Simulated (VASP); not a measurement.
# ZrSe2 (P-3m1) in VASP: a series of runs, part 2 of 2

VASP 6.6.1. The steps go on from the part before.

## 3. Band structure, LDA, spin-orbit coupling, no magnetisation

File INCAR:

```
PREC     = Accurate       # precision mode
ENCUT    = 520            # plane-wave cutoff, eV
EDIFF    = 1E-6           # SCF threshold, eV
ISMEAR   = 0              # smearing method
SIGMA    = 0.02           # smearing width, eV
LREAL    = False          # projectors in reciprocal space
LASPH    = True           # aspherical terms in the spheres
NELM     = 100            # most SCF steps
ALGO     = Fast           # electronic algorithm
ISIF     = 2              # what is computed and relaxed
LWAVE    = False          # write WAVECAR
LCHARG   = False          # write CHGCAR
MAGMOM   = 0 0 0 0 0 0 0 0 0 # initial moments
LORBIT   = 11             # projections on sites
LSORBIT  = True           # spin-orbit coupling
GGA_COMPAT= False        
LMAXMIX  = 4              # l up to which the mixer works
GGA      = CA             # functional
NBANDS   = 37             # bands
KPAR     = 2
```

File KPOINTS:

```
regular mesh
0
Gamma
  6 6 4
```

File POSCAR:

```
ZrSe2
1.0
    3.7980000000      0.0000000000      0.0000000000
   -1.8990000000      3.2891644836      0.0000000000
    0.0000000000      0.0000000000      6.1920000000
Zr Se
1 2
Direct
    0.0000000000      0.0000000000      0.0000000000
    0.6666666667      0.3333333333      0.7500000000
    0.3333333333      0.6666666667      0.2500000000
```

File KPOINTS_OPT:

```
path GMKGALHA,LM,KH
20
line-mode
reciprocal
 0.0000000000  0.0000000000  0.0000000000  G
 0.5000000000  0.0000000000  0.0000000000  M

 0.5000000000  0.0000000000  0.0000000000  M
 0.3333333333  0.3333333333  0.0000000000  K

 0.3333333333  0.3333333333  0.0000000000  K
 0.0000000000  0.0000000000  0.0000000000  G

 0.0000000000  0.0000000000  0.0000000000  G
 0.0000000000  0.0000000000  0.5000000000  A

 0.0000000000  0.0000000000  0.5000000000  A
 0.5000000000  0.0000000000  0.5000000000  L

 0.5000000000  0.0000000000  0.5000000000  L
 0.3333333333  0.3333333333  0.5000000000  H

 0.3333333333  0.3333333333  0.5000000000  H
 0.0000000000  0.0000000000  0.5000000000  A

 0.5000000000  0.0000000000  0.5000000000  L
 0.5000000000  0.0000000000  0.0000000000  M

 0.3333333333  0.3333333333  0.0000000000  K
 0.3333333333  0.3333333333  0.5000000000  H
```

Potentials or basis: VASP PAW LDA potentials, release 64 (Zr_sv, Se).

Run with:

```
$ cat potpaw_LDA.64/Zr_sv/POTCAR potpaw_LDA.64/Se/POTCAR > POTCAR
$ mpirun -np 2 vasp_ncl > vasp.out
```

OUTCAR:

```text
PREC = Accurate
   ENCUT = 520
   EDIFF = 1E-6
   ISMEAR = 0
   LREAL = False
   LASPH = True
   NELM = 100
   ISIF = 2
   LORBIT = 11
   LSORBIT = True
   GGA = CA

 ion  position               nearest neighbor table
   1  0.000  0.000  0.000-   2 2.68   3 2.68   2 2.68   3 2.68   2 2.68   3 2.68
   2  0.667  0.333  0.750-   1 2.68   1 2.68   1 2.68
   3  0.333  0.667  0.250-   1 2.68   1 2.68   1 2.68

  LATTYP: Found a hexagonal cell.
 ALAT       =     3.7980000000
 C/A-ratio  =     1.6303317536

  Lattice vectors:

 A1 = (   3.7980000000,   0.0000000000,   0.0000000000)
 A2 = (  -1.8990000000,   3.2891644836,   0.0000000000)
 A3 = (   0.0000000000,   0.0000000000,   6.1920000000)

Analysis of symmetry for initial positions (statically):
=====================================================================
 Subroutine PRICEL returns:
 Original cell was already a primitive cell.

 Routine SETGRP: Setting up the symmetry group for a
 hexagonal supercell.

 Subroutine GETGRP returns: Found 12 space group operations
 (whereof 12 operations were pure point group operations)
 out of a pool of 24 trial point group operations.

The static configuration has the point symmetry D_3d.

Analysis of symmetry for dynamics (positions and initial velocities):
=====================================================================
 Subroutine PRICEL returns:
 Original cell was already a primitive cell.

 Routine SETGRP: Setting up the symmetry group for a
 hexagonal supercell.

 Subroutine GETGRP returns: Found 12 space group operations
 (whereof 12 operations were pure point group operations)
 out of a pool of 24 trial point group operations.

The dynamic configuration has the point symmetry D_3d.

Analysis of structural, dynamic, and magnetic symmetry:
=====================================================================
 Subroutine PRICEL returns:
 Original cell was already a primitive cell.

 Routine SETGRP: Setting up the symmetry group for a
 hexagonal supercell.

 Subroutine GETGRP returns: Found 12 space group operations
 (whereof 12 operations were pure point group operations)
 out of a pool of 24 trial point group operations.

The overall configuration has the point symmetry D_3d.

 Subroutine INISYM returns: Found 12 space group operations
 (whereof 12 operations are pure point group operations),
 and found     1 'primitive' translations

----------------------------------------------------------------------------------------

                                     Primitive cell

  volume of cell :      77.3520

  direct lattice vectors                    reciprocal lattice vectors
     3.798000000  0.000000000  0.000000000     0.263296472  0.152014289  0.000000000
    -1.899000000  3.289164484  0.000000000     0.000000000  0.304028578  0.000000000
     0.000000000  0.000000000  6.192000000     0.000000000  0.000000000  0.161498708

  length of vectors
[... 130 lines left out ...]
  ---------------------------------------------------
  ext. energy  EPLUGINS =         0.00000000
  ---------------------------------------------------
  free energy    TOTEN  =       -21.69283698 eV

  energy without entropy =      -21.69283698  energy(sigma->0) =      -21.69283698

 E-fermi :   4.3927     XC(G=0):  -9.7587

 val. band max:        4.3263008478   @ k =   0.0000   0.0000   0.0000
 cond. band min:       4.4622712230   @ k =   0.5000  -0.0000   0.5000
 fundamental gap:      0.1359703752
 Fermi energy:         4.3927315479

 k-point     1 :       0.0000    0.0000    0.0000
  band No.  band energies     occupation
      1     -45.0120      1.00000
      2     -45.0120      1.00000
      3     -24.3190      1.00000
      4     -24.3190      1.00000
      5     -22.6155      1.00000
      6     -22.6155      1.00000
[... 925 lines left out ...]
     35      11.6018      0.00000
     36      11.6917      0.00000
 [bands above 36 left out]

------------------------ aborting loop because EDIFF is reached ----------------------------------------

  FORCE on cell =-STRESS in cart. coord.  units (eV):
  Direction    XX          YY          ZZ          XY          YZ          ZX
  --------------------------------------------------------------------------------------
  -------------------------------------------------------------------------------------
  Total       -1.6496264     -1.6496264     -0.8637876     -0.0000000      0.0000000      0.0000000
  in kB      -34.1684021    -34.1684021    -17.8914708     -0.0000000      0.0000000      0.0000000
  external PRESSURE =     -28.7427584 kB  Pullay stress =       0.0000000 kB

 VOLUME and BASIS-vectors are now :
 -----------------------------------------------------------------------------
  energy-cutoff  :      520.00
  volume of cell :       77.35
      direct lattice vectors                 reciprocal lattice vectors
     3.798000000  0.000000000  0.000000000     0.263296472  0.152014289  0.000000000
    -1.899000000  3.289164484  0.000000000     0.000000000  0.304028578  0.000000000
     0.000000000  0.000000000  6.192000000     0.000000000  0.000000000  0.161498708

 POSITION                                       TOTAL-FORCE (eV/Angst)
 -----------------------------------------------------------------------------------
      0.00000      0.00000      0.00000         0.000000      0.000000      0.000000
      1.89900      1.09639      4.64400         0.000000     -0.000000      0.058076
     -0.00000      2.19278      1.54800        -0.000000      0.000000     -0.058076
 -----------------------------------------------------------------------------------
    total drift:                               -0.000000     -0.000000     -0.000000

  FREE ENERGIE OF THE ION-ELECTRON SYSTEM (eV)
  ---------------------------------------------------
  free  energy   TOTEN  =       -21.6928369834 eV

  energy  without entropy=      -21.6928369808  energy(sigma->0) =      -21.69283698

 Spin-Orbit-Coupling matrix elements

 Ion:    1  E_soc:     -0.1486582
 l=   1
     0.0000000    -0.0236800    -0.0236886
    -0.0236800     0.0000000    -0.0236800
    -0.0236886    -0.0236800     0.0000000
 l=   2
     0.0000000    -0.0002843     0.0000000    -0.0002843    -0.0006889
    -0.0002843     0.0000000    -0.0005220    -0.0004105    -0.0002843
     0.0000000    -0.0005220     0.0000000    -0.0005220     0.0000000
    -0.0002843    -0.0004105    -0.0005220     0.0000000    -0.0002843
    -0.0006889    -0.0002843     0.0000000    -0.0002843     0.0000000
 l=   3
     0.0000000     0.0000000     0.0000000     0.0000000     0.0000000     0.0000000     0.0000000
     0.0000000     0.0000000     0.0000000     0.0000000     0.0000000     0.0000000     0.0000000
     0.0000000     0.0000000     0.0000000     0.0000000     0.0000000     0.0000000     0.0000000
     0.0000000     0.0000000     0.0000000     0.0000000     0.0000000     0.0000000     0.0000000
[... 29 lines left out ...]
 l=   2
     0.0000000     0.0000009     0.0000000     0.0000009     0.0000019
     0.0000009     0.0000000     0.0000044     0.0000045     0.0000009
     0.0000000     0.0000044     0.0000000     0.0000044     0.0000000
     0.0000009     0.0000045     0.0000044     0.0000000     0.0000009
     0.0000019     0.0000009     0.0000000     0.0000009     0.0000000
 l=   3
     0.0000000     0.0000000     0.0000000     0.0000000     0.0000000     0.0000000     0.0000000
     0.0000000     0.0000000     0.0000000     0.0000000     0.0000000     0.0000000     0.0000000
     0.0000000     0.0000000     0.0000000     0.0000000     0.0000000     0.0000000     0.0000000
     0.0000000     0.0000000     0.0000000     0.0000000     0.0000000     0.0000000     0.0000000
     0.0000000     0.0000000     0.0000000     0.0000000     0.0000000     0.0000000     0.0000000
     0.0000000     0.0000000     0.0000000     0.0000000     0.0000000     0.0000000     0.0000000
     0.0000000     0.0000000     0.0000000     0.0000000     0.0000000     0.0000000     0.0000000

 total charge

# of ion       s       p       d       tot
------------------------------------------
    1        2.172   6.008   1.486   9.666
    2        1.465   2.398   0.028   3.891
    3        1.465   2.398   0.028   3.891
--------------------------------------------------
tot          5.102  10.803   1.542  17.447

 magnetization (x)

# of ion       s       p       d       tot
------------------------------------------
    1        0.000   0.000   0.000   0.000
    2        0.000  -0.000   0.000  -0.000
    3        0.000  -0.000  -0.000  -0.000
--------------------------------------------------
tot          0.000  -0.000   0.000  -0.000

 magnetization (y)

# of ion       s       p       d       tot
------------------------------------------
    1        0.000   0.000  -0.000  -0.000
    2       -0.000   0.000   0.000   0.000
    3       -0.000   0.000   0.000  -0.000
--------------------------------------------------
tot         -0.000   0.000  -0.000   0.000

 magnetization (z)

# of ion       s       p       d       tot
------------------------------------------
    1       -0.000  -0.000  -0.000  -0.000
    2        0.000   0.000   0.000   0.000
    3        0.000   0.000   0.000   0.000
--------------------------------------------------
tot         -0.000  -0.000  -0.000  -0.000
```

Wall time 4.3 min (2 MPI ranks of AMD EPYC 9R14 (Zen 4), shared host); peak memory 0.37 GiB.

Results:

```
Free energy                                           : -21.6928 eV
Pressure                                              : -2.9 GPa
Largest force                                         : 0.058 eV/Å
Valence electrons inside the program's atomic spheres : Zr 9.67; Se 3.89
```

Forces in eV/Å, atoms in the order of the input:
```
Zr   0.000  0.000  0.000
Se   0.000  0.000  0.058
Se   0.000  0.000 -0.058
```

## 4. For comparison

An earlier run on the cell as given: functional PBE; potentials or basis VASP PAW PBE potentials, release 64 (Zr_sv, Se); cutoff 520 eV; k mesh 8 × 8 × 5; occupations fermi-dirac, width 0.05 eV; no spin polarisation.

- Pressure: 2.0 GPa
- Largest force: 0.301 eV/Å
- Band gap on the k mesh: 0.41 eV, indirect (least direct gap 1.05 eV)

## 5. The runs side by side

| task | level | potentials or basis | spin | k mesh | smearing | ladder | pressure (GPa) | largest force (eV/Å) |
| --- | --- | --- | --- | --- | --- | --- | --- | --- |
| band structure | PBE | VASP PAW PBE potentials, release 64 (Zr_sv, Se) | SOC, no magnetisation | 6 × 6 × 4 | gaussian 0.02 eV | gaps | 2.1 | 0.29 |
| band structure | LDA | VASP PAW LDA potentials, release 64 (Zr_sv, Se) | SOC, no magnetisation | 6 × 6 × 4 | gaussian 0.02 eV | gaps | -2.9 | 0.06 |
| single point | PBE | VASP PAW PBE potentials, release 64 (Zr_sv, Se) | off | 8 × 8 × 5 | fermi-dirac 0.05 eV | - | 2.0 | 0.30 |

Alike in all rows: cell as given; cutoff (eV) 520.

Caveats: this functional lacks dispersion, which binds the layers, so the pressure and a relaxed spacing across them are unreliable (some runs); an odd mesh through Γ misses points on the zone boundary, where band edges often lie (some runs).

Total energies depend on the potentials used, so only differences within one code and one set of settings carry meaning.
